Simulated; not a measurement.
A run of the program:

Contents of input.yaml:

```yaml
crystal:
  lattice:
    - [-1.8358357573, 1.8358357573, 8.0064421533]
    - [1.8358357573, -1.8358357573, 8.0064421533]
    - [1.8358357573, 1.8358357573, -8.0064421533]
  atoms:
    - { symbol: Cs, position: [0.0, 0.0, 0.0] }
    - { symbol: As, position: [0.34436788, 0.34436788, 0.0] }
    - { symbol: As, position: [0.65563212, 0.65563212, 0.0] }
    - { symbol: Fe, position: [0.25, 0.75, 0.5], spin: 3.75 }
    - { symbol: Fe, position: [0.75, 0.25, 0.5], spin: 3.75 }
hamiltonian:
  xc: pbe
  pseudopotentials: { kind: paw }
magnetization:
  spin_polarized: true
  initial_magnetization: 7.5
  spin_locking: { lock_magnetization: hard }
kpoints:
  mp_grid: { grid: [9, 9, 9] }
scf:
  occupations: { method: fermi_dirac, width: 0.05 }
  lower_state_search: "off"
output:
  forces: true
  stress: true
  eigenvalues: true
```

Potentials or basis: built-in PAW.

Run with:

```bash
$ dft run input.yaml --threads 2 --pin off --max-ram 5632MiB --backend cpu --events-out ev --progress --plain --runs-dir out
```

Hardware: 2 threads of Arm Neoverse V1 (shared host).

Task: How long does it take, and how much memory?

Result: Run time: 31 s on 2 threads of Arm Neoverse V1, on a shared host, peak memory 0.77 GiB. Counts: scf iterations 12, plane waves 2127, k points 75, bands 48.
